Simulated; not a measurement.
## LiPd: computed DOS

```cif
data_structure
_symmetry_space_group_name_H-M 'P-6m2'
_symmetry_Int_Tables_number 187
_cell_length_a 2.7670
_cell_length_b 2.7670
_cell_length_c 4.1490
_cell_angle_alpha 90.000
_cell_angle_beta 90.000
_cell_angle_gamma 120.000
_cell_volume 27.51
loop_
_atom_site_label
_atom_site_type_symbol
_atom_site_symmetry_multiplicity
_atom_site_Wyckoff_symbol
_atom_site_fract_x
_atom_site_fract_y
_atom_site_fract_z
_atom_site_occupancy
Li1 Li 1 e 0.66667 0.33333 0.00000 1
Pd1 Pd 1 b 0.00000 0.00000 0.50000 1
```

The runs use the primitive cell with vectors (2.767, 0.000, 0.000), (-1.383, 2.396, 0.000), (0.000, 0.000, 4.149) Å, to which the k mesh refers.

The cell is COD entry 1540314, as deposited and not checked against the literature; nothing was relaxed.

Spin polarisation is left out, and whether a magnetic state lies lower isn't shown here.

Method: DFT, PBEsol, all-electron LAPW, scalar-relativistic.

Numerical set-up: a Γ-centred 14×14×8 k mesh, Fermi–Dirac smearing of 0.05 eV, basis error target 0.25 meV/atom, no spin polarisation.

**Question.** Which of the resolved shells contributes most within 0.3 eV of the Fermi level?

**Answer.** Pd 4d, with 59 % of all states there; Li 2s follows with 25 %.

**Question.** Where is the centre of the filled Pd 4d states between -14 eV and the top of the filled states?

**Answer.** -2.55 eV from the Fermi level.

**Question.** Tabulate the density of states.

**Answer.** States per eV and cell, averaged over 0.6 eV, from -5.8 to 3.6 eV, with energies (bin centres) from the Fermi level; empty bins are left out. The partial columns, the largest 2 alone, are projections on Löwdin-orthogonalised atomic shells (those that the program's projection atoms carry: the occupied ones and, for some elements, an empty d or f shell; other empty shells have no column), summed over atoms of an element. Weights on diffuse s and p shells depend on that basis and aren't pure angular character.
| E (eV) | total | Pd 4d | Li 2s |
| --- | --- | --- | --- |
| -5.6 | 0.17 | 0.03 | 0.10 |
| -5.0 | 0.28 | 0.07 | 0.15 |
| -4.4 | 1.54 | 1.20 | 0.24 |
| -3.8 | 2.58 | 2.37 | 0.15 |
| -3.2 | 2.68 | 2.36 | 0.26 |
| -2.6 | 3.46 | 3.11 | 0.18 |
| -2.0 | 3.25 | 2.91 | 0.15 |
| -1.4 | 2.94 | 2.76 | 0.09 |
| -0.8 | 0.84 | 0.68 | 0.09 |
| -0.2 | 0.67 | 0.47 | 0.12 |
| 0.4 | 0.55 | 0.20 | 0.21 |
| 1.0 | 0.70 | 0.15 | 0.27 |
| 1.6 | 0.73 | 0.10 | 0.26 |
| 2.2 | 0.68 | 0.06 | 0.17 |
| 2.8 | 0.57 | 0.03 | 0.08 |
| 3.4 | 0.44 | 0.02 | 0.05 |

Time and hardware: the run behind this (2 atoms in its input) needed 53 s on one thread of Arm Neoverse V1, with a peak memory of 0.46 GiB. The command was `dft run input.yaml --threads 1 --pin off --max-ram 3072MiB --backend cpu --events-out ev --progress --plain --runs-dir out`. The host was shared, and the program was a development build.
